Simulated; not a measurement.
**YOF: moving O off its site**

YOF, P4/nmm, a = 3.860 Å, c = 5.500 Å. The structure is a Materials Project entry; whether it is the stable form wasn't checked. The program: PBE, PAW, 420 eV, Γ-centred 6×6×4 mesh on 6 atoms, Gaussian smearing 0.05 eV; no spin polarisation.

```yaml
crystal:
  lattice:
    - [3.85978, 0.00000, 0.00000]
    - [0.00000, 3.85978, 0.00000]
    - [0.00000, 0.00000, 5.49972]
  atoms:
    - { symbol: Y, position: [0.50000, 0.00000, 0.70956] }
    - { symbol: Y, position: [0.00000, 0.50000, 0.29044] }
    - { symbol: O, position: [0.00000, 0.00000, 0.50000] }
    - { symbol: O, position: [0.50000, 0.50000, 0.50000] }
    - { symbol: F, position: [0.50000, 0.50000, 0.00000] }
    - { symbol: F, position: [0.00000, 0.00000, 0.00000] }
```

Atom 3 (O) moves by x along the unit vector (0.577, 0.577, 0.577), with its periodic images; all else is held. y is the free energy of the cell over the start, F the force along the path summed over the moved atoms. Symmetry makes y even in x.

| x (Å) | y (meV) | F (eV/Å) |
| --- | --- | --- |
| -0.600 | ? | ? |
| -0.200 | 214.4 | 2.18 |
| 0.000 | 0.0 | 0.00 |
| 0.100 | 52.9 | -1.06 |
| 0.300 | 492.0 | -3.39 |
| 0.400 | 897.8 | -4.75 |
| 0.500 | 1446.6 | -6.26 |

Fit y = c2 x² + c4 x⁴ to the energies of the other rows, give the force constant, and predict energy and force of the missing row.

Least squares on the rows shown. y = 5290.3 x² + 1986.9 x⁴. The force constant is 2 c2 = 10.6 eV/Å² (for all images moving together, not for a lone atom). The force −dy/dx at the missing row is 8.07 eV/Å (computed 7.92). At x = -0.600 the fit asked for gives 2162.0 meV. The run gave 2154.0 meV, so the fit is 8.0 meV too high, a small miss on the scale of the series.

Cost: 7 runs of about 0.77 core-minutes in all, on Intel Xeon 6975P-C (Granite Rapids) (shared hosts).